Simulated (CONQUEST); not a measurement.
Crystal: SnAs.

```
Sn As
1.0
     4.01707    0.00000    0.00000
     0.00000    4.01707    0.00000
     0.00000    0.00000    5.68100
Sn As
2 2
Direct
  0.00000 0.00000 0.00000
  0.50000 0.50000 0.50000
  0.00000 0.00000 0.50000
  0.50000 0.50000 0.00000
```

- Program: CONQUEST 1.3
- Task: single point
- Functional: PBE
- Potentials or basis: PseudoDojo NC PBE, SZ, grid cutoff 120 Ha
- k mesh: 7 × 7 × 5
- Occupations: fermi-dirac, width 0.05 eV
- Spin: no spin polarisation

On this cell: pressure 13.0 GPa; largest force zero by symmetry; band gap on the k mesh none (metal or under the smearing width).

The same run follows on a disturbed copy (atoms moved at random, drawn with an rms of 0.05 Å):

```
CELL_PARAMETERS angstrom
4.01707 0.00000 0.00000
0.00000 4.01707 0.00000
0.00000 0.00000 5.68100
ATOMIC_POSITIONS crystal
Sn 0.00317 0.00501 0.00614
Sn 0.50317 0.50501 0.50614
As 0.49307 0.50592 0.00131
As 0.99307 0.00592 0.50131
```

Q: What changes?

A: The energy (extrapolated to zero smearing) moves by +2.0 meV/atom; pressure 12.9 GPa; largest force 0.171 eV/Å; band gap on the k mesh none (metal or under the smearing width).

Forces on the atoms (eV/Å):
```
Sn  -0.139  0.015 -0.099
Sn  -0.139  0.015 -0.099
As   0.130 -0.006  0.110
As   0.130 -0.006  0.110
```

The forces don't sum to zero, so they hold noise of the program's grid.

Caveats: the atomic basis is small; the basis of atomic orbitals isn't converged, which shifts pressures, moduli and gaps; the run breaks the cell's symmetry a little (some runs); the box holds several primitive cells, so bands are folded and the points are those of the box's own zone (some runs).

Of two timed runs behind this (PBE single point), the shorter took 16 s of wall time and the longer 17 s, on one thread of Intel Xeon Platinum 8488C (Sapphire Rapids). Launch command: `OMP_NUM_THREADS=1 Conquest`. The hosts were shared with other jobs, which can slow a run.
